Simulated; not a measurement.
Settings and field gradients in Th3Sb4

Cell: an entry of the Crystallography Open Database (COD) (the entry's cell lengths or inner coordinates differ somewhat from later room-temperature determinations), taken as it stands.

```cif
data_Th3Sb4
_symmetry_space_group_name_H-M 'I-43d'
_symmetry_Int_Tables_number 220
_cell_length_a 9.3720
_cell_length_b 9.3720
_cell_length_c 9.3720
_cell_angle_alpha 90.000
_cell_angle_beta 90.000
_cell_angle_gamma 90.000
loop_
_atom_site_label
_atom_site_type_symbol
_atom_site_symmetry_multiplicity
_atom_site_Wyckoff_symbol
_atom_site_fract_x
_atom_site_fract_y
_atom_site_fract_z
Th Th 12 a 0.3750 0.0000 0.2500
Sb Sb 16 c 0.0833 0.0833 0.0833
```

One atom of each set is listed; the run and its k-mesh use a cell of 14 atoms with edges of 8.12, 8.12, 8.12 Å.

Reference run. Method: Kohn–Sham DFT, PBE, plane waves and PAW, scalar-relativistic, 420 eV cutoff, Γ-centred 5×5×5 k-points, Fermi–Dirac smearing 0.05 eV.

It gives V_zz (10²¹ V/m²) Sb -4.16 (η 0.00), Th -2.81 (η 0.00). Each of these runs changes the input as listed (caps on SCF iterations aside):

A. scf.occupations: {method: fermi_dirac, width: 0.05} → {method: fixed}
B. hamiltonian.xc: pbe → pbesol
C. hamiltonian.hubbard: not typed → {sites: [{species: Th, l: f, u_eff: 3.0}], double_counting: fll}; scf.occupations.method: fermi_dirac → methfessel_paxton; scf.occupations.width: 0.05 → 0.025; basis.ecutrho_ratio: not typed → 6

Task: Which of these changes matter for the gradients?

Result: 

```
run   Sb V_zz (η)   Th V_zz (η)  largest change of a gradient tensor, all atoms       note
  A  -4.12 (0.00)  -2.81 (0.00)                                            0.04  converged
  B  -4.21 (0.00)  -2.69 (0.00)                                            0.12  converged
  C  -4.46 (0.00)  -1.98 (0.00)                                            0.83  converged
```

Run C moves them most, on Th (V_zz from -2.81 to -1.98). Run A holds fixed occupations, which suit only a cell with a gap, which doesn't reach the result here.

Run C changes hamiltonian.hubbard, scf.occupations, basis.ecutrho_ratio together, so the table can't tell their shares apart.

On the reference run: The largest force is 0.3 eV/Å, so the atoms aren't at the calculated equilibrium and relaxing them would move these values. The run finds no gap above 0.1 eV (a metal, or nearly one), so the gradients can move by 10 % or more with the k-mesh. Spin–orbit coupling is left out, which shifts gradients on Th by tens of per cent. With these PAW files V_zz is typically within 2 to 3 % of all-electron values, but misses above 10 % occur on Sb. Semilocal functionals make gaps too small and can close them, so the real compound need not be a metal.

Time and hardware: 4 timed runs behind this (inputs of 14 atoms) needed 82 s to 1.9 min of wall time each, on one thread of Arm Neoverse V2. Launch command: `dft run input.yaml --threads 1 --pin off --max-ram 3072MiB --backend cpu --events-out ev --progress --plain --runs-dir out`. The hosts were shared, so the times are rough. The program was a development build.
